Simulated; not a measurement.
Sr2CuO3:

```
Sr Cu O
1.0
    -1.74250    1.95600    6.34400
     1.74250   -1.95600    6.34400
     1.74250    1.95600   -6.34400
Sr Cu O
2 1 3
Direct
  0.85240 0.35240 0.50000
  0.14760 0.64760 0.50000
  0.50000 0.00000 0.50000
  0.00000 0.00000 0.00000
  0.65400 0.15400 0.50000
  0.34600 0.84600 0.50000
```

| Item | Value |
| --- | --- |
| Program | unnamed code |
| Task | relaxation of cell and atoms |
| Functional | RPBE |
| Dispersion | D4 |
| Potentials or basis | built-in PAW |
| Cutoff | 420 eV (not typed: the program's choice for these potentials) |
| k mesh | 10 × 10 × 10 |
| Occupations | fermi-dirac, width 0.05 eV |
| Spin | no spin polarisation |

At the start: volume 14.41 Å³/atom.

Q: Where does the relaxation end?

A: It ends after 8 steps and the volume is 14.76 Å³/atom (+2.4 %); space group Immm (No. 71, to 0.05 Å).

Step by step:
| step | energy change (eV) | largest force (eV/Å) | volume (Å³) |
| --- | --- | --- | --- |
| 1 | 0.0000 | 0.2422 | 86.49 |
| 2 | -0.0176 | 0.0235 | 88.31 |
| 3 | -0.0176 | 0.0191 | 88.53 |
| 4 | -0.0180 | 0.0032 | 88.47 |
| 5 | -0.0180 | 0.0001 | 88.49 |
| 6 | -0.0236 | 0.0003 | 88.49 |
| 7 | -0.0234 | 0.0013 | 88.59 |
| 8 | -0.0236 | 0.0012 | 88.59 |

Final structure:
```
Sr Cu O
1.0
    -1.75724    1.98652    6.34422
     1.75724   -1.98652    6.34422
     1.75724    1.98652   -6.34422
Sr Cu O
2 1 3
Direct
  0.85310 0.35310 0.50000
  0.14690 0.64690 0.50000
  0.50000 0.00000 0.50000
  0.00000 0.00000 0.00000
  0.65499 0.15499 0.50000
  0.34501 0.84501 0.50000
```

Caveat: the plane-wave basis is chosen anew once the cell has moved, so the energies of steps on either side of that aren't comparable; the pressure holds a Pulay correction of +0.4 GPa for the finite cutoff; the run has no spin polarisation; the PAW data sets come from PBE, with cores solved anew for the run's functional, which leaves a small shift of forces and pressure.

The RPBE+D4 cell relaxation behind this (6 atoms in its input) needed 65 s on 2 threads of Intel Xeon 6975P-C (Granite Rapids), with a peak memory of 0.7 GiB. The command was `dft run input.yaml --threads 2 --pin off --max-ram 5632MiB --backend cpu --events-out ev --progress --plain --runs-dir out`. The host was shared with other jobs. The program was a development build.
